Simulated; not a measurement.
A 12-atom cell of Sr3Zr2O7 (I4/mmm) from a materials database at its r2SCAN geometry, run in a plane-wave code at 2 levels of theory. Non-magnetic throughout; all numbers are computed.

The PBE+SOC input:
```yaml
crystal:
  lattice:
    - [-2.0691733393, 2.0691733393, 10.4784211021]
    - [2.0691733393, -2.0691733393, 10.4784211021]
    - [2.0691733393, 2.0691733393, -10.4784211021]
  atoms:
    - { symbol: Sr, position: [0.5, 0.5, 0.0] }
    - { symbol: Sr, position: [0.6863184213, 0.6863184213, 0.0] }
    - { symbol: Sr, position: [0.3136815787, 0.3136815787, 0.0] }
    - { symbol: Zr, position: [0.8999102101, 0.8999102101, 0.0] }
    - { symbol: Zr, position: [0.1000897899, 0.1000897899, 0.0] }
    - { symbol: O, position: [0.4017726857, 0.9017726857, 0.5] }
    - { symbol: O, position: [0.5982273143, 0.0982273143, 0.5] }
    - { symbol: O, position: [0.9017726857, 0.4017726857, 0.5] }
    - { symbol: O, position: [0.0982273143, 0.5982273143, 0.5] }
    - { symbol: O, position: [0.8006670689, 0.8006670689, 0.0] }
    - { symbol: O, position: [0.1993329311, 0.1993329311, 0.0] }
    - { symbol: O, position: [0.0, 0.0, 0.0] }
kpoints:
  mp_grid: { grid: [8, 8, 8] }
  band_path:
    path:
      - [0.0, 0.0, 0.0]
      - [0.0, 0.0, 0.5]
      - [0.25, 0.25, 0.25]
      - [0.0, 0.5, 0.0]
      - [0.5, 0.5, -0.5]
      - [0.2597485957, 0.7402514043, -0.2597485957]
      - [-0.2597485957, 0.2597485957, 0.2597485957]
      - [-0.0194971915, 0.0194971915, 0.5]
      - [0.5, 0.5, -0.0194971915]
    npoints: 1
hamiltonian:
  xc: pbe
scf:
  occupations: { method: fixed }
  n_extra_bands: 14
magnetization:
  noncollinear: true
  spin_orbit: true
output:
  forces: true
  stress: true
  eigenvalues: true
```

Main results, then, where recorded, the levels near the gap in eV from the Fermi energy (columns number the bands from 0), one row a point of the path (Γ, X, P, N, M, S, S₀, R, G):
```
Crystal: 12 atoms, lattice volume = 179.453 Å³
Symmetry: 16 space group operations + 16 with time reversal
Magnetic group: BNS 139.532 (UNI 1192)
```
```
Basis set: ecut = 420 eV, 3495 PW (Γ), FFT grids on a1+a3, a2+a3, a3
Bands: 110, of which v1, the nominal top of the filled ones, is band 96 counted from 1 (95 counted from 0)
k-points: 59 of 512
Free energy (F): -22996.563647 eV
Fermi energy:    8.623789 eV
--- Forces (eV/Å), atoms counted from 1 ---
  atom   1  Sr      0.00000      0.00000      0.00000
  atom   2  Sr      0.00000      0.00000      0.03553
  atom   3  Sr      0.00000      0.00000    -0.03553
  atom   4  Zr      0.00000      0.00000    -0.02071
  atom   5  Zr      0.00000      0.00000      0.02071
  atom   6  O       0.00000      0.00000      0.00692
  atom   7  O       0.00000      0.00000    -0.00692
  atom   8  O       0.00000      0.00000      0.00692
  atom   9  O       0.00000      0.00000    -0.00692
  atom  10  O       0.00000      0.00000    -0.13449
  atom  11  O       0.00000      0.00000      0.13449
  atom  12  O       0.00000      0.00000      0.00000
--- Stress (GPa, compression-positive) ---
        2.631813       0.000000       0.000000
        0.000000       2.631813       0.000000
        0.000000       0.000000       2.460319
  P = ⅓ Tr σ = 2.5746 GPa (25.746 kbar)
```

The PBE+SOC gap is indirect, 3.26 eV (X to Γ), below the direct gap of 3.43 eV at Γ.

Q: In the first input these blocks are replaced (the band path and keys that only write files left aside):
```yaml
kpoints:
  mp_grid: { grid: [6, 6, 6] }
hamiltonian:
  xc: pbe0
scf:
  occupations: { method: fixed }
  n_extra_bands: 7
```
(magnetization left out)
What comes out?

A:
```
Basis set: ecut = 420 eV, 3495 PW (Γ), FFT grids on a1+a3, a2+a3, a3
Bands: 55, of which v1, the nominal top of the filled ones, is band 48 counted from 1 (47 counted from 0)
k-points: 30 of 216
Exchange kernel: α = 0.2500, full range, Wigner–Seitz truncation, v(0) = 35783.5543 eV·Å³, q-mesh 6×6×6
hybrid outer 1: dexx = +7.057e-2 eV, tail = 1.17e-4 eV
hybrid outer 2: dexx = +3.845e-6 eV, tail = 2.55e-8 eV, Δε = 4.32e-3 eV, ΔF = 1.12e-2 eV/Å
Free energy (F): -23003.967796 eV
Fermi energy:    7.210469 eV
--- Forces (eV/Å), atoms counted from 1 ---
  atom   1  Sr      0.00000      0.00000      0.00000
  atom   2  Sr      0.00000      0.00000      0.06239
  atom   3  Sr      0.00000      0.00000    -0.06239
  atom   4  Zr      0.00000      0.00000    -0.04325
  atom   5  Zr      0.00000      0.00000      0.04325
  atom   6  O       0.00000      0.00000    -0.01374
  atom   7  O       0.00000      0.00000      0.01374
  atom   8  O       0.00000      0.00000    -0.01374
  atom   9  O       0.00000      0.00000      0.01374
  atom  10  O       0.00000      0.00000      0.16224
  atom  11  O       0.00000      0.00000    -0.16224
  atom  12  O       0.00000      0.00000      0.00000
--- Stress (GPa, compression-positive) ---
       -0.902376       0.000000       0.000000
        0.000000      -0.902376       0.000000
        0.000000       0.000000      -1.403203
  P = ⅓ Tr σ = -1.0693 GPa (-10.693 kbar)
```
```tsv
band_45	band_46	band_47	band_48	band_49	band_50
-0.399	-0.399	-0.280	5.504	5.718	6.055
-0.340	-0.330	0.000	7.836	7.931	8.575
-0.330	-0.094	-0.094	7.881	7.881	8.621
-0.618	-0.517	-0.181	6.642	7.657	8.068
-0.672	-0.488	-0.488	5.524	5.694	6.426
-0.620	-0.507	-0.187	6.654	7.641	8.091
-0.620	-0.507	-0.187	6.654	7.641	8.091
-0.346	-0.327	-0.006	7.829	7.928	8.569
-0.346	-0.327	-0.006	7.829	7.928	8.569
```
The PBE0 gap is indirect, 5.50 eV (X to Γ), below the direct gap of 5.78 eV at Γ. With the atoms held, the mean pressure is -1.1 GPa (compression positive). (The program warns that its thresholds are loose for a hybrid's stress.)

The hybrids run on coarser meshes, which limits their stresses and small splittings of levels.

Totals of different functionals, or with and without spin-orbit coupling, can't be compared.

Only the levels marked +SOC include spin-orbit coupling.

Run times: 5 timed runs behind this (inputs of 12 atoms) took 9.3 s to 4.2 min of wall time each (median 22 s), on one NVIDIA H100 GPU, with 2 threads of AMD EPYC 7R13 (Zen 3). Among them: PBE band structure, 9.3 s; PBE relaxation, 22 s; r2SCAN relaxation, 29 s; PBE0 single point, 4.2 min. The times give a sense of scale, and aren't a controlled comparison. The hosts were shared with other jobs. The program was a development build.
